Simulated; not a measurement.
SrHg, DFT, PBEsol, PAW with the program's default frozen-core files, scalar-relativistic, run on 1 thread of Arm Neoverse V2 on a shared host.

The cell is COD entry 1523313, as deposited and not checked against the literature; nothing was relaxed. The listed cell was then made from it by scaling, straining or moving an atom.

Command: `dft run input.yaml --threads 1 --pin off --max-ram 3072MiB --backend cpu --events-out ev --progress --plain --runs-dir out`

```yaml
crystal:
  lattice:
    - [3.9015475016, 0.0, 0.0]
    - [0.0, 3.9015475016, 0.0]
    - [0.0, 0.0, 3.9015475016]
  atoms:
    - { symbol: Sr, position: [0.5, 0.5, 0.5] }
    - { symbol: Hg, position: [0.0, 0.0, 0.0] }
kpoints:
  mp_grid: { grid: [8, 8, 8] }
scf:
  occupations: { method: fermi_dirac, width: 0.08 }
hamiltonian:
  xc: pbesol
  pseudopotentials: { kind: paw }
output:
  forces: true
  stress: true
  eigenvalues: true
  efg: { contact_densities: true }
```

Q: How large is the problem that the program sets up?

A: 35 irreducible k-points, 1189 plane waves at Γ, 19 bands.

Q: About how long does it take, and how much memory does it use?

A: 4.5 s of wall time for 8 SCF iterations, with a peak of 0.38 GiB. Times on shared machines scatter by tens of per cent.

Q: And the same cell and mesh by all-electron PAW (datasets made for this crystal), asked for forces, stress, eigenvalues, efg, on the same hardware?

A: 6.5 s, peak memory 0.42 GiB.
